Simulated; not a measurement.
# Cu₃Sb: ab initio molecular dynamics

Computed with an electronic-structure code, DFT PBE, scalar-relativistic, plane waves, PAW. The runs took a 420 eV cutoff, a shifted (0.5, 0.5, 0.5 steps) 4×4×2 mesh and Fermi–Dirac smearing (0.095 eV). The mesh is coarse. Spin–orbit coupling is left out, which matters for the heavy elements here. No spin polarisation.

24 atoms, starting at 1.03 times the perfect crystal's volume (space group Fm-3m); Langevin thermostat at 1100 K (friction 0.02 fs⁻¹), fixed cell; 40 steps of 3 fs. The run is short and not equilibrated. The crystal has no gap, and so coarse a mesh can leave errors of tens of meV/atom and of a GPa or more.

First frame:

```
CELL_PARAMETERS angstrom
-3.15585 3.15585 -6.31171
3.15585 6.31171 -3.15585
3.15585 -3.15585 -6.31171
ATOMIC_POSITIONS crystal
Cu 0.24280 0.02642 0.22822
Cu 0.93350 0.62878 0.25536
Cu 0.57685 0.35099 0.25893
Cu 0.08275 0.31193 0.73726
Cu 0.76665 0.97903 0.77867
Cu 0.43414 0.66470 0.76723
Cu 0.56276 0.65076 0.39679
Cu 0.21027 0.32719 0.38644
Cu 0.86846 0.02247 0.35968
Cu 0.38835 0.99954 0.82442
Cu 0.03007 0.67936 0.86041
Cu 0.69508 0.36444 0.87723
Cu 0.95389 0.30367 0.13495
Cu 0.61897 0.02286 0.11319
Cu 0.29380 0.64027 0.11661
Cu 0.82033 0.64298 0.63862
Cu 0.44473 0.34604 0.63332
Cu 0.16487 0.94651 0.63423
Sb 0.30760 0.33433 0.01083
Sb 0.00577 0.01763 0.97425
Sb 0.67409 0.67922 0.01184
Sb 0.16866 0.67489 0.48071
Sb 0.84170 0.30961 0.51037
Sb 0.50704 0.98277 0.47263
```

```
Mean temperature over the second half                                                                                                                                                     : 1065 K
Mean pressure over the second half (kinetic part included)                                                                                                                                : 3.5 GPa
Mean potential energy above the perfect crystal (relaxed, at volume ratio 1; besides heat the difference comes from the volume, 3 % larger; the free energy holds the electrons' entropy) : 75 meV/atom
Mean-square drift of Cu from first to last step (mean shift of all atoms removed)                                                                                                         : 0.17 Å²
Mean-square drift of Sb from first to last step (mean shift of all atoms removed)                                                                                                         : 0.05 Å²
```

Pair distribution functions g(r), second half of the run, up to half the cell's height:

```csv
r (Å),Cu-Cu,Cu-Sb
2.15,0.0,0.0
2.25,0.0,0.0
2.35,0.9,0.1
2.45,1.7,2.0
2.55,2.2,3.1
2.65,2.1,4.8
2.75,2.0,2.5
2.85,2.7,3.5
2.95,1.7,2.6
3.05,1.3,2.5
3.15,1.2,2.4
```

Along the run (potential energy from its first value; pressure with the kinetic part):

```csv
t (fs),T (K),ΔE_pot (meV/atom),P (GPa)
0.0,1054,0.0,0.6
3.0,1095,-0.2,0.7
6.0,1134,0.3,0.8
9.0,1085,1.4,0.8
12.0,1122,2.3,0.9
15.0,1160,3.5,1.1
18.0,1032,6.0,1.1
21.0,917,9.5,1.2
24.0,902,13.2,1.4
27.0,1005,17.3,1.7
30.0,1071,21.5,2.0
33.0,968,25.7,2.1
36.0,1064,30.1,2.4
39.0,950,34.0,2.5
42.0,900,36.3,2.6
45.0,741,37.1,2.6
48.0,809,37.2,2.7
51.0,789,36.7,2.7
54.0,827,35.5,2.8
57.0,844,34.5,2.8
60.0,842,35.1,2.9
63.0,945,36.3,3.1
66.0,1038,37.4,3.3
69.0,1085,38.6,3.4
72.0,1043,40.2,3.5
75.0,1177,42.3,3.8
78.0,1096,44.2,3.8
81.0,932,45.3,3.8
84.0,841,46.0,3.7
87.0,979,45.9,3.9
90.0,1105,44.7,3.9
93.0,999,43.3,3.8
96.0,1127,40.7,3.8
99.0,1104,37.1,3.6
102.0,1036,33.7,3.4
105.0,1202,30.9,3.4
108.0,1192,28.6,3.3
111.0,1203,27.4,3.2
114.0,1166,27.2,3.1
117.0,1101,28.2,3.1
120.0,1162,30.4,3.2
```

Cost: 1 run of about 49 core-minutes (earlier runs that led there not counted), on AMD EPYC 9R45 (Zen 5) (shared hosts).